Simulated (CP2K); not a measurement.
# V (Im-3m) in CP2K: reference runs

Aim: a first look at V with PBEsol, on the cell as given.

Everything below comes from runs of CP2K 2026.2. Logs are shortened: lines on timing, memory, paths and dates and some standing lists are left out, and cuts for length are marked.

## 1. Starting point

Symmetry: Im-3m, No. 229, cubic system. Conventional cell: a = 3.029 Å, b = 3.029 Å, c = 3.029 Å, α = 90.00°, β = 90.00°, γ = 90.00°. V (site symmetry m-3m) is surrounded by 8 V at 2.62 Å.

## 2. Single point, PBEsol, collinear spin, ferromagnetic start

Input file v_scf.inp:

```
&GLOBAL
  PROJECT v_scf
  RUN_TYPE ENERGY_FORCE
  PRINT_LEVEL LOW
&END GLOBAL
&FORCE_EVAL
  METHOD QS
  STRESS_TENSOR ANALYTICAL
  &DFT
    BASIS_SET_FILE_NAME BASIS_MOLOPT_UZH
    POTENTIAL_FILE_NAME POTENTIAL_UZH
    UKS T
    MULTIPLICITY 4
    &MGRID
      CUTOFF 450
      REL_CUTOFF 60
      NGRIDS 5
    &END MGRID
    &QS
      METHOD GPW
      EPS_DEFAULT 1.0E-10
    &END QS
    &KPOINTS
      SCHEME MONKHORST-PACK 12 12 12
      GAMMA_CENTERED T
      SYMMETRY T
      SYMMETRY_BACKEND SPGLIB
    &END KPOINTS
    &SCF
      SCF_GUESS ATOMIC
      EPS_SCF 1.0E-6
      MAX_SCF 150
      ADDED_MOS 11 14
      CHOLESKY OFF
      EPS_EIGVAL 1.0E-7
      &DIAGONALIZATION ON
        ALGORITHM STANDARD
      &END DIAGONALIZATION
      &MIXING ON
        METHOD PULAY_MIXING
        ALPHA 0.4
        BETA 1.5
        NBUFFER 6
      &END MIXING
      &SMEAR ON
        METHOD FERMI_DIRAC
        ELECTRONIC_TEMPERATURE [K] 580.226
      &END SMEAR
    &END SCF
    &XC
      &XC_FUNCTIONAL
        &PBE
          PARAMETRIZATION PBESOL
        &END PBE
      &END XC_FUNCTIONAL
    &END XC
    &PRINT
      &KPOINTS ON
      &END KPOINTS
      &MULLIKEN ON
      &END MULLIKEN
      &MO ON
        ENERGIES T
        OCCUPATION_NUMBERS T
        &EACH
          QS_SCF 0
        &END EACH
        ADD_LAST NUMERIC
      &END MO
      &LOWDIN ON
      &END LOWDIN
      &HIRSHFELD ON
        SHAPE_FUNCTION DENSITY
      &END HIRSHFELD
      &E_DENSITY_CUBE ON
        STRIDE 1
      &END E_DENSITY_CUBE
      &V_HARTREE_CUBE ON
        STRIDE 1
      &END V_HARTREE_CUBE
      &ELF_CUBE ON
        STRIDE 1
      &END ELF_CUBE
    &END PRINT
  &END DFT
  &SUBSYS
    &CELL
      A 2.6229311404 0.0000000000 0.0000000000
      B -0.8743103801 2.4729231947 0.0000000000
      C -0.8743103801 -1.2364615973 2.1416143082
      PERIODIC XYZ
    &END CELL
    &COORD
      SCALED
      V   0.0000000000 0.0000000000 0.0000000000
    &END COORD
    &KIND V
      BASIS_SET TZVP-MOLOPT-PBE-GTH-q13
      POTENTIAL GTH-PBE-q13
      MAGNETIZATION 2.0
    &END KIND
    &PRINT
      &ATOMIC_COORDINATES ON
      &END ATOMIC_COORDINATES
      &CELL ON
      &END CELL
    &END PRINT
  &END SUBSYS
  &PRINT
    &FORCES ON
    &END FORCES
    &STRESS_TENSOR ON
    &END STRESS_TENSOR
  &END PRINT
&END FORCE_EVAL
```

Potentials or basis: POTENTIAL_UZH V GTH-PBE-q13; TZVP-MOLOPT-PBE-GTH basis.

Launch:

```
$ OMP_NUM_THREADS=1 cp2k.psmp -i v_scf.inp -o v_scf.out
```

v_scf.out:

```text

 CP2K| version string:                                       CP2K version 2026.2
 CP2K| Input file name                                                 v_scf.inp

 GLOBAL| Force Environment number                                              1
 GLOBAL| Basis set file name                                    BASIS_MOLOPT_UZH
 GLOBAL| Potential file name                                       POTENTIAL_UZH
 GLOBAL| MM Potential file name                                     MM_POTENTIAL
 GLOBAL| Coordinate file name                                      __STD_INPUT__
 GLOBAL| Method name                                                        CP2K
 GLOBAL| Project name                                                      v_scf
 GLOBAL| Run type                                                   ENERGY_FORCE
 GLOBAL| FFT library                                                       FFTW3
[... 6 lines left out ...]
 GLOBAL| Total number of message passing processes                             1
 GLOBAL| Number of threads for this process                                    1
 GLOBAL| CPU model name                                                  UNKNOWN

 CELL| Volume [angstrom^3]:                                            13.891168
 CELL| Vector a [angstrom]:       2.623     0.000     0.000   |a| =     2.622931
 CELL| Vector b [angstrom]:      -0.874     2.473     0.000   |b| =     2.622931
 CELL| Vector c [angstrom]:      -0.874    -1.236     2.142   |c| =     2.622931
 CELL| Angle (b,c), alpha [degree]:                                   109.471221
 CELL| Angle (a,c), beta  [degree]:                                   109.471221
 CELL| Angle (a,b), gamma [degree]:                                   109.471221
 CELL| Numerically orthorhombic:                                              NO
 CELL| Periodicity                                                           XYZ

 CELL_REF| Volume [angstrom^3]:                                        13.891168
 CELL_REF| Vector a [angstrom     2.623     0.000     0.000   |a| =     2.622931
 CELL_REF| Vector b [angstrom    -0.874     2.473     0.000   |b| =     2.622931
 CELL_REF| Vector c [angstrom    -0.874    -1.236     2.142   |c| =     2.622931
 CELL_REF| Angle (b,c), alpha [degree]:                               109.471221
 CELL_REF| Angle (a,c), beta  [degree]:                               109.471221
 CELL_REF| Angle (a,b), gamma [degree]:                               109.471221
 CELL_REF| Numerically orthorhombic:                                          NO
 CELL_REF| Periodicity                                                       XYZ
[... 9 lines left out ...]
 TOTAL NUMBERS AND MAXIMUM NUMBERS

  Total number of            - Atomic kinds:                                   1
                             - Atoms:                                          1
                             - Shell sets:                                     1
                             - Shells:                                        11
                             - Primitive Cartesian functions:                  6
                             - Cartesian basis functions:                     41
                             - Spherical basis functions:                     35

  Maximum angular momentum of- Orbital basis functions:                        3
                             - Local part of the GTH pseudopotential:          2
                             - Non-local part of the GTH pseudopotential:      3

 MODULE QUICKSTEP: ATOMIC COORDINATES IN ANGSTROM

   Atom Kind Element         X             Y             Z       Z(eff)     Mass
      1    1 V    23      0.000000      0.000000      0.000000  13.0000  50.9415

 SCF PARAMETERS         Density guess:                                    ATOMIC
                        --------------------------------------------------------
                        max_scf:                                             150
                        max_scf_history:                                       0
                        max_diis:                                              4
[... 5 lines left out ...]
                        --------------------------------------------------------
                        level_shift [a.u.]:                             0.000000
                        added MOs                                        11   14
                        --------------------------------------------------------
                        Mixing method:                              PULAY_MIXING
                                                charge density mixing in g-space
                        --------------------------------------------------------
                        Smear method:                                FERMI_DIRAC
                        Electronic temperature [K]:                        580.2
                        Electronic temperature [a.u.]:                  1.84E-03
                        Accuracy threshold:                             1.00E-10
                        --------------------------------------------------------
                        No outer SCF

 *******************************************************************************
                                    Kpoints
 *******************************************************************************
 BRILLOUIN| K-point scheme                                        Monkhorst-Pack
 BRILLOUIN| K-Point grid                                            12   12   12
 BRILLOUIN| Gamma-centered k-point mesh                                     ON
 BRILLOUIN| K-point symmetry accuracy                               0.100000E-05
 BRILLOUIN| K-Point point group symmetrization                                ON
 BRILLOUIN| Symmetry backend                                             SPGLIB
 BRILLOUIN| Symmetry reduction method                                    SPGLIB
[... 49 lines left out ...]

 Number of electrons:                                                          8
 Number of occupied orbitals:                                                  8
 Number of molecular orbitals:                                                19

 Spin 2

 Number of electrons:                                                          5
 Number of occupied orbitals:                                                  5
 Number of molecular orbitals:                                                19

 Number of orbital functions:                                                 35
 Number of independent orbital functions:                                     35

 SCF WAVEFUNCTION OPTIMIZATION

  Step     Update method      Time    Convergence         Total energy    Change
  ------------------------------------------------------------------------------
     1 NoMix/Diag. 0.40E+00   18.7     0.57165817       -71.5289602485 -7.15E+01
     2 Pulay/Diag. 0.40E+00   16.5     0.01974441       -72.1983050983 -6.69E-01
     3 Pulay/Diag. 0.40E+00   17.1     0.05610300       -71.5603737109  6.38E-01
     4 Pulay/Diag. 0.40E+00   17.2     0.04343499       -71.2405721228  3.20E-01
     5 Pulay/Diag. 0.40E+00   17.5     0.00862823       -71.2050810711  3.55E-02
     6 Pulay/Diag. 0.40E+00   17.6     0.00317724       -71.1629005292  4.22E-02
     7 Pulay/Diag. 0.40E+00   17.8     0.00202473       -71.1928268061 -2.99E-02
     8 Pulay/Diag. 0.40E+00   17.8     0.00511154       -71.1941656233 -1.34E-03
     9 Pulay/Diag. 0.40E+00   17.8     0.00212248       -71.1962081324 -2.04E-03
    10 Pulay/Diag. 0.40E+00   17.8     0.00121295       -71.1966996329 -4.92E-04
    11 Pulay/Diag. 0.40E+00   17.6     0.00009533       -71.1956265023  1.07E-03
    12 Pulay/Diag. 0.40E+00   17.8     0.00000905       -71.1941133587  1.51E-03
    13 Pulay/Diag. 0.40E+00   17.6     0.00000284       -71.1941850463 -7.17E-05
    14 Pulay/Diag. 0.40E+00   17.7     0.00000005       -71.1941734815  1.16E-05

  *** SCF run converged in    14 steps ***

  Electronic density on regular grids:        -12.9999999979        0.0000000021
  Core density on regular grids:               12.9999999995       -0.0000000005
  Total charge density on r-space grids:        0.0000000017
  Total charge density g-space grids:           0.0000000017

  Overlap energy of the core charge distribution:               0.00000000000000
  Self energy of the core charge distribution:               -126.65156284009254
  Core Hamiltonian energy:                                     33.06840395255613
  Hartree energy:                                              30.86955144393974
  Exchange-correlation energy:                                 -8.47989311176342
  Electronic entropic energy:                                  -0.00067292617451
  Fermi energy:                                                 0.46444441007646

  Total energy:                                               -71.19417348152275
  Total energy (extrapolated to T->0):                        -71.19383701843550

 MO| ALPHA EIGENVALUES AND OCCUPATION NUMBERS FOR K POINT 1
 MO|
 MO|  Index      Eigenvalue [a.u.]        Eigenvalue [eV]             Occupation
 MO|      1              -1.861016             -50.640829               1.000000
 MO|      2              -0.914159             -24.875545               1.000000
 MO|      3              -0.914159             -24.875545               1.000000
 MO|      4              -0.904209             -24.604788               1.000000
 MO|      5               0.388012              10.558351               1.000000
 MO|      6               0.388012              10.558351               1.000000
[... 341 lines left out ...]
 MO|     18               1.944743              52.919136               0.000000
 MO|     19               2.197994              59.810457               0.000000
 MO| Sum:                                                               6.000000
 MO| E(Fermi):            0.464444 a.u.         12.638175 eV
 MO| Band gap:            0.000387 a.u.          0.010520 eV

 [... the levels of further k-points ...]

  Integrated spin density:                                         -0.0000002131
  Integrated absolute spin density:                                 0.0000002131

 The sum of alpha and beta density is written in Cube    file format to the file:

 v_scf-ELECTRON_DENSITY-1_0.cube

 The spin density is written in Cube    file format to the file:

 v_scf-SPIN_DENSITY-1_0.cube

 !-----------------------------------------------------------------------------!
                     Mulliken Population Analysis

 #  Atom  Element  Kind  Atomic population (alpha,beta) Net charge  Spin moment
       1     V        1         6.500000     6.500000    -0.000000    -0.000000
 # Total charge and spin        6.500000     6.500000    -0.000000    -0.000000

 !-----------------------------------------------------------------------------!

 !-----------------------------------------------------------------------------!
                           Hirshfeld Charges

  #Atom  Element  Kind  Ref Charge     Population       Spin moment  Net charge
      1       V      1      13.000    6.500   6.500           -0.000     -0.000

  Total Charge                                                           -0.000
 !-----------------------------------------------------------------------------!

 LOWDIN POPULATION ANALYSIS

 #  Atom  Element  Kind  Atomic population (alpha,beta) Net charge  Spin moment
       1     V        1         6.500000     6.500000    -0.000000    -0.000000
 # Total charge and spin        6.500000     6.500000    -0.000000    -0.000000

               ----- ELF is computed on the real space grid -----

 ELF is written in Cube    file format to the file:

 v_scf-ELF_S1-1_0.cube

 ELF is written in Cube    file format to the file:

 v_scf-ELF_S2-1_0.cube

 ENERGY| Total FORCE_EVAL ( QS ) energy [hartree]            -71.194173451621253

 FORCES| Atomic forces [hartree/bohr]
 FORCES|   Atom     x               y               z               |f|
 FORCES|      1  7.57966070E-15 -7.33517483E-15  2.18608323E-14   2.42724542E-14
 FORCES| Sum     7.57966070E-15 -7.33517483E-15  2.18608323E-14
 FORCES| Total atomic force                                       2.42724542E-14

 STRESS| Analytical stress tensor [bar]
 STRESS|                        x                   y                   z
 STRESS|      x       -1.10784162005E+05   3.39437707372E-01   4.66615373756E-01
 STRESS|      y        3.39437707372E-01  -1.10783917454E+05   8.05399473717E-01
 STRESS|      z        4.66615373756E-01   8.05399473717E-01  -1.10783103377E+05
 STRESS| 1/3 Trace                                            -1.10783727612E+05
 STRESS| Determinant                                          -1.35965248913E+15

 STRESS| Eigenvectors and eigenvalues of the analytical stress tensor [bar]
 STRESS|                        1                   2                   3
 STRESS| Eigenvalues  -1.10784434642E+05  -1.10784330079E+05  -1.10782418116E+05
 STRESS|      x           0.434712854914      0.844265158254      0.313434325387
 STRESS|      y          -0.829896810297      0.240402297311      0.503466006505
 STRESS|      z           0.349708475778     -0.478981291917      0.805158930872
```

Wall time 4.9 min (1 thread of Arm Neoverse V2, shared host); peak memory 0.35 GiB.

Results:

* Free energy: -1937.2920 eV
* Pressure: -11.1 GPa
* Net moment: 0.00 μB per cell
* Absolute moment: 0.00 μB per cell

Caveat: the potentials were made for another functional, which shifts forces and pressure; the basis of atomic orbitals isn't converged, which shifts pressures, moduli and gaps.
